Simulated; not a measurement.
# Zr2CN (R-3m): notebook

The runs below take Zr2CN through elastic constants, density of states, with PBEsol.

All numbers are computed with an electronic-structure code; they aren't measurements. Logs are shortened: lines on timing, memory, paths and dates and some standing lists are left out, and cuts for length are marked.

**1. The crystal as given**

Symmetry: R-3m, No. 166, trigonal system. Conventional cell: a = 3.290 Å, b = 3.290 Å, c = 16.118 Å, α = 90.00°, β = 90.00°, γ = 120.00°. Around Zr (site symmetry 3m) lie 3 C at 2.32 Å and 3 N at 2.34 Å. N (site symmetry -3m) has 6 Zr at 2.34 Å as nearest neighbours. Around C (site symmetry -3m) lie 6 Zr at 2.32 Å.

The cell comes from a database or a generator and needn't be the stable form of this composition.

**2. Elastic constants, PBEsol**

input.yaml reads:

```yaml
crystal:
  lattice:
    - [1.644982798, 0.9497312612, 5.3726182906]
    - [-1.644982798, 0.9497312612, 5.3726182906]
    - [0.0, -1.8994625224, 5.3726182906]
  atoms:
    - { symbol: Zr, position: [0.25093274, 0.25093274, 0.25093274] }
    - { symbol: Zr, position: [0.74906726, 0.74906726, 0.74906726] }
    - { symbol: "N", position: [0.5, 0.5, 0.5] }
    - { symbol: C, position: [0.0, 0.0, 0.0] }
hamiltonian:
  xc: pbesol
  pseudopotentials: { kind: paw }
kpoints:
  mp_grid: { grid: [8, 8, 8] }
scf:
  occupations: { method: fermi_dirac, width: 0.05 }
output:
  forces: true
  stress: true
elastic:
  mode: relaxed_ion
  stencil: two_point
```

Potentials or basis: built-in PAW.

Started as:

```bash
$ dft run input.yaml --threads 2 --pin off --max-ram 5632MiB --backend cpu --events-out ev --progress --plain --runs-dir out
```

The program printed:

```text
Warning: RAYON_NUM_THREADS=2 ignored (pool sized by the plan → 2); use --threads N
Engine: dft, x86_64-unknown-linux-gnu
Pseudopotentials: kind: paw
Pseudopotential: Zr, paw, valence charge 12, recommended cutoff 420 eV (normal), Zr.paw
Pseudopotential: N, paw, valence charge 5, recommended cutoff 420 eV (normal), N.paw
Pseudopotential: C, paw, valence charge 4, recommended cutoff 420 eV (normal), C.paw
Functional definition: PBEsol
  exchange = pbesol_x
  correlation = pbesol_c
Crystal: 4 atoms, lattice volume = 50.362 Å³
Basis set: ecut = 420 eV, 1007 PW (Γ), exchange–correlation on 80×80×80 points (8 copies of the dense FFT grid, shifted against one another)
Bands: 21, of which v1, the nominal top of the filled ones, is band 17 counted from 1 (16 counted from 0)
Symmetry: 12 space group operations
Space group: R-3m (ITA 166), of the structure as read, at distance tolerance 3.7e-5 Å
k-points: 65 of 512
Non-local potential: Zr, projectors of the file, l = 0: 3, l = 1: 2, l = 2: 2, l = 3: 2
Non-local potential: N, projectors of the file, l = 0: 2, l = 1: 2, l = 2: 1
Non-local potential: C, projectors of the file, l = 0: 2, l = 1: 2, l = 2: 1
PAW form: soft (Blöchl's): semilocal exchange-correlation on the pseudo side does not see the compensation charge
PAW frozen core: Zr, regenerated for the run's functional, and the local potential with it (the file was generated under x = pbe(κ = 0.804, μ = 0.2195149727645171), c = pbe(β = 0.06672455060314922))
PAW frozen core: N, regenerated for the run's functional, and the local potential with it (the file was generated under x = pbe(κ = 0.804, μ = 0.2195149727645171), c = pbe(β = 0.06672455060314922))
PAW frozen core: C, regenerated for the run's functional, and the local potential with it (the file was generated under x = pbe(κ = 0.804, μ = 0.2195149727645171), c = pbe(β = 0.06672455060314922))
PAW one-centre angular grid: Zr, 590 points (default); XC on 64 Gauss nodes
PAW one-centre angular grid: N, 110 points (default); XC on 64 Gauss nodes
PAW one-centre angular grid: C, 110 points (default); XC on 64 Gauss nodes
Initial density: superposition of atomic densities (neutral atoms: chi_scale 0, normalization atom), corrected by the library's trained network
Initial wavefunctions: pseudopotential atomic-orbital guess
Functional: x = pbesol(κ = 0.804, μ = 0.12345679012345678), c = pbesol(β = 0.046)
SCF iter   1: F=—  HF=-8888.320174 eV  |F-HF|=—  |Δ(HF+E_count)|=         —  Δρ=1.21e-2  dr2=1.04e-1  ethr=1.77e-3  ⟨swp⟩=4.7  Hψ=5731  notcnv=0
[... 346 lines left out ...]
  E_vxc        = -521.047713  (∫ρ·V_xc dr)
  E_paw        = -6015.733811  (= ΣΔE_a)
  E_vpaw       = -186.127821  (= ΣTr[D̂ρ^β])
  E_aug_tail   = 0.000138  (compensation charges beyond the density's cutoff)
  E_ewald      = -2697.129049
  E_core_change = 0.380640  (= ΣΔE_core)
  E_smearing   = -0.005063  (= −TS)
  E_closure    = 0.000000  (closes the sum)
  Σ components = -8888.298324   (vs F -8888.298324, Δ=0.00e0)
--- Forces (eV/Å), atoms counted from 1 ---
  atom   1  Zr    -0.00000000     0.00000000     0.00000118
  atom   2  Zr     0.00000000    -0.00000000    -0.00000118
  atom   3  N      0.00000000    -0.00000000     0.00000000
  atom   4  C      0.00000000     0.00000000     0.00000000
  max |Σ_I F_I| component: 2.12e-22 eV/Å
--- Stress (GPa, compression-positive) ---
       -6.157334       0.000000       0.000000
        0.000000      -6.157334      -0.000000
        0.000000       0.000000      -5.738824
  P = ⅓ Tr σ = -6.0178 GPa (-60.178 kbar)
--- Band table (eV; the first three rows and the last of 65) ---
  k-point 0: bands = ["-32.7774", "-32.6593", "-11.4609", "-10.5610", "-10.5610", "-10.4780", "-10.4750", "-10.4750", "1.2270", "6.0443", "9.4971", "11.5780", "11.5780", "15.1023", "15.3106", "15.3106", "16.3021", "16.3021", "16.3026", "18.1517", "18.1517"]
  k-point 1: bands = ["-32.7616", "-32.6525", "-11.4019", "-10.6639", "-10.5993", "-10.5817", "-10.5017", "-10.4949", "1.3756", "5.9411", "9.8658", "11.7087", "11.7681", "13.8003", "14.4253", "14.6674", "16.1563", "17.1159", "17.1370", "18.6311", "18.9126"]
  k-point 2: bands = ["-32.7214", "-32.6378", "-11.2441", "-10.9071", "-10.8827", "-10.6296", "-10.5670", "-10.5507", "1.6414", "5.9335", "10.6092", "11.4669", "11.9647", "12.7274", "13.4382", "14.0138", "15.9522", "18.0644", "18.3797", "18.5798", "19.4484"]
  k-point 64: bands = ["-32.7216", "-32.7159", "-10.9984", "-10.9865", "-10.5219", "-10.5219", "-10.5148", "-10.5148", "1.5135", "5.4265", "11.6365", "12.0710", "12.1856", "12.1856", "13.5580", "13.5580", "17.4091", "17.6667", "17.6707", "17.6707", "17.8876"]
--- Elastic constants: 3 strain directions × 2 members + reference (group order 12) ---
  dense FFT box of the reference and of every strained cell: 40×40×40
  strains applied: 11, 33, 23; error gains: componentwise 1.00 (the most a stress slope's error grows in a printed constant), spectral 1.41 (1 for all six strains in a standard setting)
  reference relaxed by the batch: 4 steps; max|allowed force component| 7.39e-2 eV/Å at the deck's positions, 1.00e-6 at the last accepted step, 1.18e-6 by the solve of record
  largest displacement 2.5e-3 Å; the constants are those of the deck's cell at these positions:
  atoms:
    - { symbol: Zr, position: [0.2507781253942451, 0.2507781253942451, 0.2507781253942451] }
    - { symbol: Zr, position: [0.749221874605755, 0.749221874605755, 0.749221874605755] }
    - { symbol: N, position: [0.5, 0.5, 0.5] }
    - { symbol: C, position: [2.0335479867970203e-37, -1.903375594551071e-37, -1.301723924633015e-38] }
  C = ∂σ_k/∂η_j (tension-positive GPa; Voigt order 11 22 33 23 13 12):
       460.256    102.820    119.461     15.747      0.000      0.000
       102.820    460.256    119.461    -15.747      0.000      0.000
       119.915    119.915    435.546      0.000      0.000      0.000
        15.729    -15.729      0.000    180.802      0.000      0.000
         0.000      0.000      0.000      0.000    180.802     15.729
        -0.000      0.000      0.000     -0.000     15.747    178.718
  reference stress σ⁰ (GPa):      6.157      6.157      5.739      0.000     -0.000     -0.000
  C* (energy form; C + prestress term) asymmetry max|C*_kj − C*_jk| = 3.537e-2 GPa — a small one proves nothing (zero by symmetry where the batch's group is 432, −43m or m−3m); a large one is finite-difference/SCF noise where every solve meets its electron count
  moduli (Voigt/Reuss/Hill, GPa): K = 226.72/226.70/226.71   G = 175.65/174.19/174.92   E = 417.41   ν = 0.193
  mechanically stable: yes (min eigenvalue of sym C = 163.99 GPa)
  strain η (Voigt 11):  stress-route row diagonal C_11 = 460.26 GPa, energy-path curvature d²(F+E_count+ΔE)/dδ²/Ω₀ = 459.99 GPa
         δ    σ_11 (GPa)             F (eV)   n_scf  n_hpsi   n_pw
    -2.000e-3       5.2304       -8888.3019117       5   43713   1015   relax 5 steps, max|allowed force component| 6.14e-7 eV/Å
     2.000e-3       7.0714       -8888.2941453       6   46271   1017   relax 2 steps, max|allowed force component| 3.25e-5 eV/Å
  strain η (Voigt 33):  stress-route row diagonal C_33 = 435.55 GPa, energy-path curvature d²(F+E_count+ΔE)/dδ²/Ω₀ = 435.60 GPa
         δ    σ_33 (GPa)             F (eV)   n_scf  n_hpsi   n_pw
    -2.000e-3       4.8648       -8888.3016672       5   18802   1011   relax 3 steps, max|allowed force component| 5.30e-8 eV/Å
     2.000e-3       6.6070       -8888.2944420       5   19002   1020   relax 3 steps, max|allowed force component| 9.27e-8 eV/Å
  strain η (Voigt 23):  stress-route row diagonal C_44 = 180.80 GPa, energy-path curvature d²(F+E_count+ΔE)/dδ²/Ω₀ = 177.89 GPa
         δ    σ_23 (GPa)             F (eV)   n_scf  n_hpsi   n_pw
    -2.000e-3      -0.3613       -8888.2982107       5   43871   1015   relax 3 steps, max|allowed force component| 4.08e-6 eV/Å
     2.000e-3       0.3619       -8888.2982082       5   43840   1015   relax 3 steps, max|allowed force component| 3.57e-7 eV/Å
```

elastic.tsv:

```text
[... 17 lines left out ...]
6	-2.7501047019e-61	2.1091351801e-61	4.2072581612e-30	-1.4791483790e-45	1.5746850191e1	1.7871783405e2	-2.7501047019e-61	2.1091351801e-61	4.2072581612e-30	-1.4791483790e-45	1.5746850191e1	1.7871783405e2	-4.0590454107e-21	1.3530151369e-21	-4.3140830754e-32	-3.5216227958e-37	-2.1428847293e-1	4.4712150835e-3
```

elastic_members.tsv:

```text
# convention: tension-positive GPa; Voigt order 11 22 33 23 13 12; engineering shear strains; stresses and constants hold the Pulay correction, whose part of sigma0, of c and of each member's stress the lines and columns named pulay_correction_..._gpa give (of c_energy it is that of c and, on the columns of strains 1 to 3, that of sigma0; of a layer's constants it is that of c in the plane, times a tenth of its plane spacing in ang); where a line pulay_correction_withheld stands none holds it
[... 13 lines left out ...]
3	2.0000000000e-3	6.1884681004e0	6.1240508648e0	5.7369507400e0	3.6189877977e-1	0.0000000000e0	0.0000000000e0	-8.8882982082e3	-8.8882956756e3	5	43840	1015	3	3.5688740636e-7	0.0000000000e0	-2.8623963100e-1	-2.8533238014e-1	-2.8668671841e-1	-3.5200741996e-4	-0.0000000000e0	-0.0000000000e0	9.7596091461e-5	0.0000000000e0
```

Run time: 51 s. Hardware: 2 threads of Intel Xeon 6975P-C (Granite Rapids), shared host; peak memory 0.54 GiB.

Results:

* Free energy: -8888.2983 eV
* Pressure: -6.0 GPa
* Band gap on the k mesh: none (metal or under the smearing width)
* Voigt bulk modulus: 227 GPa

Stress tensor (GPa, compression positive):
```
-6.16  0.00  0.00
 0.00 -6.16  0.00
 0.00  0.00 -5.74
```

Elastic tensor in Voigt notation (GPa, in the Cartesian axes of the cell as first typed):
```
460 103 119  16   0   0
103 460 119 -16   0   0
120 120 436   0   0   0
 16 -16   0 181   0   0
  0   0   0   0 181  16
  0   0   0   0  16 179
```

Caveat: the cell is more than 3 GPa from zero pressure, which shifts response properties; elastic constants of metals need much finer meshes, so these are rough; the PAW data sets come from PBE, with cores solved anew for the run's functional, which leaves a small shift of forces and pressure.

**3. Density of states, PBEsol**

Changes to input.yaml since step 2:

```diff
@@ -17,2 +17,3 @@
   occupations: { method: fermi_dirac, width: 0.05 }
+  n_extra_bands: 10
 output:
@@ -20,4 +21,3 @@
   stress: true
-elastic:
-  mode: relaxed_ion
-  stencil: two_point
+  eigenvalues: true
+  dos: { projected: false, de: 0.05, nscf_kmesh: { grid: [12, 12, 12] } }
```

Potentials or basis: built-in PAW.

Started as:

```bash
$ dft run input.yaml --threads 2 --pin off --max-ram 5632MiB --backend cpu --events-out ev --progress --plain --runs-dir out
```

The program printed:

```text
Warning: RAYON_NUM_THREADS=2 ignored (pool sized by the plan → 2); use --threads N
basis.fft_grid_basis auto: the FFT boxes are laid along the combinations [[1, 0, -1], [0, 1, -1], [0, 0, 1]] of the cell's own vectors, 3.290, 3.290 and 5.699 Å long. The dense box has 24×24×40 points. Along the cell's own vectors, as sized, it would have 40×40×40, 2.78 times as many. Of the 12 symmetry operations that the crystal satisfies within crystal.symmetry.tolerance (time reversal apart; of a slab, those that keep its plane) the dense box along the cell's own vectors carries 12, and the one as laid loses 8 of those. basis.fft_grid_basis: typed keeps the cell's own vectors: state it where this run's energies or levels are differenced outside the engine with another run's, or held beside a run that keeps those vectors.
scf.n_extra_bands = 10 over 17 filled bands (N_el = 33.0): the run solves 27 bands
[... 8 set-up lines as earlier in the session ...]
Crystal: 4 atoms, lattice volume = 50.362 Å³
Basis set: ecut = 420 eV, 1007 PW (Γ), FFT grids on a1−a3, a2−a3, a3, exchange–correlation on 48×48×80 points (8 copies of the dense FFT grid, shifted against one another)
Bands: 27, of which v1, the nominal top of the filled ones, is band 17 counted from 1 (16 counted from 0)
[... 39 lines left out ...]
  E_hartree    = 368.048862
  E_xc         = -431.940164
  E_vxc        = -521.057288  (∫ρ·V_xc dr)
  E_paw        = -6015.733556  (= ΣΔE_a)
  E_vpaw       = -186.127892  (= ΣTr[D̂ρ^β])
  E_aug_tail   = 0.000138  (compensation charges beyond the density's cutoff)
  E_ewald      = -2697.269112
  E_core_change = 0.380640  (= ΣΔE_core)
  E_smearing   = -0.005041  (= −TS)
  E_closure    = 0.000000  (closes the sum)
  Σ components = -8888.298140   (vs F -8888.298140, Δ=0.00e0)
--- Forces (eV/Å), atoms counted from 1 ---
  atom   1  Zr     0.00000000    -0.00000000    -0.07387922
  atom   2  Zr     0.00000000     0.00000000     0.07387922
  atom   3  N     -0.00000000     0.00000000     0.00000000
  atom   4  C     -0.00000000     0.00000000    -0.00000000
  max |Σ_I F_I| component: 2.78e-17 eV/Å
--- Stress (GPa, compression-positive) ---
       -6.149109       0.000000       0.000000
        0.000000      -6.149109      -0.000000
        0.000000      -0.000000      -5.626849
  P = ⅓ Tr σ = -5.9750 GPa (-59.750 kbar)
--- Band table (eV; the first three rows and the last of 65) ---
  k-point 0: bands = ["-32.7773", "-32.6591", "-11.4607", "-10.5610", "-10.5610", "-10.4777", "-10.4749", "-10.4749", "1.2347", "6.0396", "9.5001", "11.5870", "11.5870", "15.0986", "15.3007", "15.3007", "16.3018", "16.3018", "16.3035", "18.1520", "18.1520", "19.7873", "19.7873", "20.2844", "20.3890", "22.3036", "24.9854"]
  k-point 1: bands = ["-32.7615", "-32.6523", "-11.4017", "-10.6640", "-10.5991", "-10.5817", "-10.5015", "-10.4946", "1.3837", "5.9364", "9.8690", "11.7186", "11.7786", "13.7919", "14.4221", "14.6586", "16.1552", "17.1141", "17.1350", "18.6290", "18.9155", "19.3512", "19.6440", "20.1690", "21.6539", "23.1618", "24.5454"]
  k-point 2: bands = ["-32.7213", "-32.6376", "-11.2438", "-10.9070", "-10.8827", "-10.6297", "-10.5668", "-10.5504", "1.6507", "5.9275", "10.6130", "11.4771", "11.9773", "12.7189", "13.4365", "14.0027", "15.9484", "18.0686", "18.3787", "18.5768", "19.4422", "19.6216", "19.9013", "20.9612", "22.6552", "24.0236", "24.3835"]
  k-point 64: bands = ["-32.7224", "-32.7149", "-10.9933", "-10.9911", "-10.5225", "-10.5225", "-10.5140", "-10.5140", "1.5227", "5.4203", "11.6523", "12.0567", "12.2049", "12.2049", "13.5397", "13.5397", "17.4077", "17.6564", "17.6564", "17.6721", "17.9025", "17.9025", "21.0390", "21.0390", "22.4739", "22.4739", "22.8750"]
```

dos.tsv:

```text
# E-E_F[eV]	g_bin_mean(E)[states/eV]	N(E)
# format = dft-dos/2
# fermi_ev = 16.139373
# fermi_mp_grid = 12 12 12
# fermi_mp_shift = 0 0 0
# nscf_kmesh_grid = 12 12 12
# nscf_kmesh_shift = 0 0 0
# tetrahedron_fermi_ev = 16.139689
# g_bin_mean(E): the states in a bin one row spacing wide, centred on E, divided by that spacing. States that the method places at a single energy (under output.dos.method: tetrahedron, those of a tetrahedron whose four corners have one energy) are counted whole in the row whose bin holds that energy (on the edge of two bins, in the lower row). The sum of g_bin_mean over a run of rows, times the row spacing, is the number of states from half a spacing under the first of them to half a spacing over the last (a plain sum, not the trapezoid rule).
-49.416697	0.000000e0	0.000000e0
-49.366697	0.000000e0	0.000000e0
-49.316697	0.000000e0	0.000000e0
-49.266697	0.000000e0	0.000000e0
-49.216697	0.000000e0	0.000000e0
-49.166697	0.000000e0	0.000000e0
[... 1203 lines left out ...]
11.033303	0.000000e0	5.400000e1
11.083303	0.000000e0	5.400000e1
```

It took 2.5 s on 2 threads of Intel Xeon 6975P-C (Granite Rapids), shared host; peak memory 0.42 GiB.

Results:

| Item | Value |
| --- | --- |
| Free energy | -8888.2981 eV |
| Pressure | -6.0 GPa |
| Largest force | 0.074 eV/Å |
| Band gap on the k mesh | none (metal or under the smearing width) |
| Density of states at the Fermi level | 1.06 states/eV per cell |

Forces in eV/Å, atoms in the order of the input:
```
Zr   0.000  0.000 -0.074
Zr   0.000  0.000  0.074
N    0.000  0.000  0.000
C    0.000  0.000  0.000
```

States per cell in windows of 0.5 eV (zero at the Fermi level; states under -8 eV left out):
```csv
from (eV),total
-8.0,0.00
-7.5,0.00
-7.0,0.03
-6.5,0.32
-6.0,1.06
-5.5,0.85
-5.0,1.64
-4.5,2.12
-4.0,0.98
-3.5,2.37
-3.0,1.45
-2.5,0.85
-2.0,0.31
-1.5,0.24
-1.0,0.33
-0.5,0.50
0.0,0.56
0.5,0.65
1.0,0.80
1.5,0.95
2.0,1.03
2.5,1.26
3.0,1.77
3.5,2.33
4.0,1.92
4.5,1.87
5.0,0.60
5.5,0.76
6.0,1.20
6.5,1.13
7.0,1.12
7.5,1.07
```

Caveat: the PAW data sets come from PBE, with cores solved anew for the run's functional, which leaves a small shift of forces and pressure; the density of states is complete only up to the lowest level of the last band computed.
